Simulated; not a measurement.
# MgCr₂O₄: does the functional change the magnetic order?

```
CELL_PARAMETERS angstrom
-2.94599 2.94599 4.15838
2.94599 -2.94599 4.15838
2.94599 2.94599 -4.15838
ATOMIC_POSITIONS crystal
Mg 0.75000 0.25000 0.50000
Mg 0.00000 0.00000 0.00000
Cr 0.37500 0.62500 0.75000
Cr 0.37500 0.12500 0.75000
Cr 0.87500 0.62500 0.25000
Cr 0.37500 0.62500 0.25000
O 0.13480 0.86650 0.26830
O 0.61650 0.84820 0.23170
O 0.59820 0.86650 0.73170
O 0.61650 0.38480 0.76830
O 0.61520 0.38350 0.23170
O 0.13350 0.86520 0.73170
O 0.15180 0.38350 0.76830
O 0.13350 0.40180 0.26830
```

The same starts (parallel, antiparallel patterns that fit this cell, and no moments) were run with plane-wave PAW DFT (atoms fixed, collinear spin, no spin-orbit coupling; 5×5×5 Γ-centred mesh, fermi-dirac occupations of width 0.050 eV) at these levels: PBE, 420 eV; PBE with U_eff = 3.5 eV on Cr d (all-electron-ortho-atomic projectors), 420 eV.

Q: Which order does each level favour, and how strongly?

A: The runs give, at zero smearing:

```
  level               lowest state  mean moment on Cr (μB)  parallel less best compensated antiparallel (meV per Cr)  gain over no moments (meV per Cr)
    PBE  antiparallel, compensated                    2.35                                                       +81                               1316
PBE + U  antiparallel, compensated                    2.46                                                       +25                               2864
```

Site moments are taken in small spheres that don't touch (radius about 0.4 of the atom's shortest bond), so those of the magnetic atoms read low. Both levels favour antiparallel moments: the difference runs from +25 to +81 meV per Cr. The U weakens the coupling, as expected where exchange goes by hopping and scales with the inverse of the on-site repulsion.

The cell is that of a Crystallography Open Database entry, unchanged.

Caveats: only orders that fit this cell were tried, so the true order may need a larger cell or canted moments; atoms and cell are held at the entry's values; differences under about 5 meV per magnetic atom weren't tested against a denser mesh or another U, and are taken as unresolved; the U is a value in common use, not computed for this crystal; the state without moments isn't the paramagnet, so the last column is no ordering energy, and a U inflates it; the entry's cell stands up to +7 GPa off zero pressure at these levels; the nearest magnetic atoms form triangles, which frustrates antiparallel coupling, so the true order may be non-collinear or need another cell.
